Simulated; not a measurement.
# Calculated gradients around a point defect for BeS with phosphorus replacing S

Defect: phosphorus replacing S, cell charge -1, 54 atoms; a supercell of BeS (zinc blende type, F-43m) built from a computed structure from the Materials Project (it need not be an observed phase), with the ions relaxed around the defect (PBE).

Space group F-43m (No. 216); a = 14.6109 Å.

```csv
site,Wyckoff,site symmetry,x,y,z
Be1,16e,.3m,0.4181,0.0819,0.4181
Be3,24g,2.mm,0.7500,0.0823,0.7500
Be5,48h,..m,0.7491,0.9165,0.5835
Be14,4d,-43m,0.7500,0.7500,0.7500
Be18,16e,.3m,0.0834,0.5834,0.9166
P,4a,-43m,0.5000,0.0000,0.5000
S29,48h,..m,0.6672,0.0002,0.6672
S32,16e,.3m,0.8333,0.8333,0.6667
S36,16e,.3m,0.1667,0.6667,0.8333
S42,24f,2.mm,0.0000,0.6668,0.0000
```

One atom of each set is listed; the run and its k-mesh use a cell of 54 atoms with edges of 10.33, 10.33, 10.33 Å.

The numbers come from a DFT calculation (PBE, plane waves and PAW, scalar-relativistic, 420 eV cutoff, Γ-centred 2×2×2 k-points, Fermi–Dirac smearing 0.01 eV, cell charge -1).

V_zz is the principal component of the electric field gradient with the largest magnitude, η = (V_xx − V_yy)/V_zz and C_Q = eQV_zz/h.

Moments used: Q(9Be) = 52.88 mb; Q(33S) = -69.40 mb. A dash for C_Q marks nuclei without such a moment.

Task: What gradients do the nuclei at and around the defect feel?

Result: The run is not spin-polarised.

```tsv
site	atoms alike	distance (Å)	V_zz (10²¹ V/m²)	η	C_Q (MHz)
P	1	0.00	0.00	–	–
Be1	4	2.07	-0.55	0.00	-0.700
S29	12	3.46	-1.17	0.16	1.96
Be5	12	4.03	-0.051	0.81	-0.066
S42	6	4.87	-0.095	0.97	0.159
Be3	6	5.30	0.078	0.52	0.100
S32	4	5.96	0.21	0.00	-0.360
S36	4	5.96	0.17	0.00	-0.287
Be18	4	6.33	-0.012	0.00	-0.015
Be14	1	6.33	0.00	–	0
```

In the pure host every site is cubic and has no gradient, so all of these come from the defect and its images; values under about 0.05 can also be noise of the relaxation.

The impurity has 4 Be at 2.07 Å.

The defect repeats with the cell of 54 atoms, so it feels its images. Be3, S32, S36, Be18 and Be14 lie about as near to a second image as to the first, so V_zz and η there (zeros too) aren't those beside a lone defect. The relaxation keeps the site symmetry -43m of the start, so the impurity can't leave its site; a start off the site could end lower. A uniform background compensates the cell's charge. Where η is near 1 the sign of V_zz means little.

The run behind this (54 atoms in its input) needed 88 s (wall time) on one thread of Arm Neoverse V2, with a peak memory of 1.3 GiB. The command was `dft run input.yaml --threads 1 --pin off --max-ram 3072MiB --backend cpu --events-out ev --progress --plain --runs-dir out`. The machine was shared, so the time is rough. The program was a development build.
